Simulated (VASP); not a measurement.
Crystal: AlP.

```
P Al
1.0
     3.86348    0.00000    0.00000
    -1.93174    3.34587    0.00000
     0.00000    0.00000    6.34144
P Al
2 2
Cartesian
  1.9317 1.1153 5.5483
  0.0000 2.2306 2.3776
  1.9317 1.1153 3.1712
  0.0000 2.2306 0.0004
```

Measurements of this composition are mostly on another form, of space group No. 216.

```yaml
Program: VASP 6.6.1
Task: single point
Functional: PBE
Potentials_or_basis: VASP PAW PBE potentials, release 64 (P, Al)
Cutoff: 520 eV
k_mesh: 8 × 8 × 4
Occupations: fermi-dirac, width 0.05 eV
Spin: no spin polarisation
```

On this cell: pressure 1.5 GPa; largest force under 0.003 eV/Å; band gap on the k mesh 1.94 eV, indirect (least direct gap 2.41 eV).

The same run follows on a disturbed copy (atoms moved at random, drawn with an rms of 0.05 Å):

```xyz
4
Lattice="3.8635 0.0000 0.0000 -1.9317 3.3459 0.0000 0.0000 0.0000 6.3414" Properties=species:S:1:pos:R:3 pbc="T T T"
P     1.8715    1.1150    5.5369
P    -0.0226    2.2531    2.4010
Al    1.9194    1.1365    3.1459
Al   -0.0290    2.2006    0.0436
```

Question: What changes?

Answer: The energy moves by +7.2 meV/atom; pressure 1.6 GPa; largest force 0.619 eV/Å; band gap on the k mesh 1.81 eV, indirect (least direct gap 2.29 eV).

Forces in eV/Å, atoms in the order of the input:
```
P    0.321 -0.243  0.202
P    0.097 -0.043 -0.135
Al  -0.130  0.007  0.405
Al  -0.288  0.280 -0.471
```

Stress tensor (GPa, compression positive):
```
 1.81 -0.32 -0.45
-0.32  1.29  0.33
-0.45  0.33  1.58
```

A k mesh can miss the band edges.

Cost: of two timed runs behind this (PBE single point; inputs of 4 atoms), the shorter needed 23 s of wall time and the longer 82 s, on one MPI rank of AMD EPYC 9R45 (Zen 5). Launch command: `mpirun -np 1 vasp_std > vasp.out`. The hosts were shared with other jobs, which can slow a run.
